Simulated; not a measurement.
# ⁶⁷Zn NMR of the central transition in ZnH2SeO5

Cell: a Materials Project structure (computed, not necessarily an observed phase).

```
Zn H Se O
1.0
     3.53429   -4.10867    0.00000
     3.53429    4.10867    0.00000
    -3.35203    0.00000    6.99854
Zn H Se O
2 4 2 10
Direct
  0.50000 0.00000 0.00000
  0.00000 0.50000 0.50000
  0.03211 0.13534 0.20409
  0.86466 0.96789 0.29591
  0.96789 0.86466 0.79591
  0.13534 0.03211 0.70409
  0.58732 0.41268 0.75000
  0.41268 0.58732 0.25000
  0.71654 0.31049 0.57913
  0.68951 0.28346 0.92087
  0.28346 0.68951 0.42087
  0.31049 0.71654 0.07913
  0.68718 0.74688 0.84504
  0.25312 0.31282 0.65496
  0.31282 0.25312 0.15496
  0.74688 0.68718 0.34504
  0.12327 0.87673 0.75000
  0.87673 0.12327 0.25000
```

Sites (sets of like atoms) are named by element and the number of their first atom in this list.

All values are calculated (DFT, r2SCAN, plane waves and PAW, scalar-relativistic, 500 eV cutoff, Γ-centred 5×5×4 k-points, Fermi–Dirac smearing 0.02 eV), not measured.

⁶⁷Zn has I = 5/2 and Q = 122.0 mb (Pyykkö 2018); at 18.8 T its Larmor frequency is ν₀ = 50.2 MHz. Only the quadrupole interaction is simulated: positions count from each site's isotropic chemical shift, and J coupling is left out, as are shift anisotropy and dipolar coupling, which fast spinning averages.

Question: What does the ⁶⁷Zn spectrum (fast magic-angle spinning) show for each site?

Answer: 

```
site         first shell  C_Q (MHz)     η  P_Q (MHz)  δ_QIS (ppm)  breadth (kHz)
  Zn  6 O at 2.05–2.24 Å       9.69  0.67       10.4         -257           29.8
```

δ_QIS = −(ν_Q²/30ν₀²)[I(I+1) − 3/4](1 + η²/3) × 10⁶ ppm with ν_Q = 3|C_Q|/[2I(2I−1)]; it falls as 1/B₀² in ppm, and the breadth as 1/B₀ in kHz.

The broadest static pattern spans 94 kHz. The table holds for spinning faster than that; slower spinning leaves sidebands.

At this cell the r2SCAN pressure is -7 GPa, so with r2SCAN the cell would shrink if it were relaxed. The entry's cell may itself be off. The largest force is 0.9 eV/Å, so the atoms aren't at the calculated equilibrium and relaxing them would move these values. With these PAW files V_zz is typically within 2 to 3 % of all-electron values, but misses above 10 % occur on Zn.

Run time: the run behind this (18 atoms in its input) took 81 s (wall time) on one thread of Arm Neoverse V2. The command was `dft run input.yaml --threads 1 --pin off --max-ram 2560MiB --backend cpu --events-out ev --progress --plain --runs-dir out`. The host was shared, and the program was a development build.
